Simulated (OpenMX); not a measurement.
Crystal: MnRh.

```
Rh Mn
1.0
     3.04400    0.00000    0.00000
     0.00000    3.04400    0.00000
     0.00000    0.00000    3.04400
Rh Mn
1 1
Direct
  0.50000 0.50000 0.50000
  0.00000 0.00000 0.00000
```

Base run:

```yaml
Program: OpenMX 3.8.5
Functional: PBE
Potentials_or_basis: OpenMX 2013 PBE set, Rh7.0-s3p2d2, Mn6.0-s3p2d2, grid cutoff 400 Ry
k_mesh: 7 × 7 × 7
Occupations: fermi-dirac, width 0.05 eV
Spin: collinear spin, zero start
Starting_moments: "[0.0, 0.0] μB"
```

Its results: band gap on the k mesh none (metal or under the smearing width); pressure -15.2 GPa; net moment 0.00 μB per cell.

Q: The run is repeated on the same cell with these changes: spin from collinear spin, zero start to collinear spin, random start; moments at the start from [0.0, 0.0] to [-0.05, -1.83]. What comes out?

A: Band gap on the k mesh none (metal or under the smearing width); pressure 1.5 GPa; net moment -4.07 μB per cell; site moments Rh -0.33; Mn -3.75 μB.

Caveats: the basis of atomic orbitals isn't converged, which shifts pressures, moduli and gaps.

Cost: of two timed runs behind this (PBE single point; inputs of 2 atoms), the shorter took 1.8 min of wall time and the longer 2.2 min, on one thread of AMD EPYC 9R45 (Zen 5). Launch command: `openmx MnRh.dat -nt 1 > MnRh.std`. The hosts were shared with other jobs.
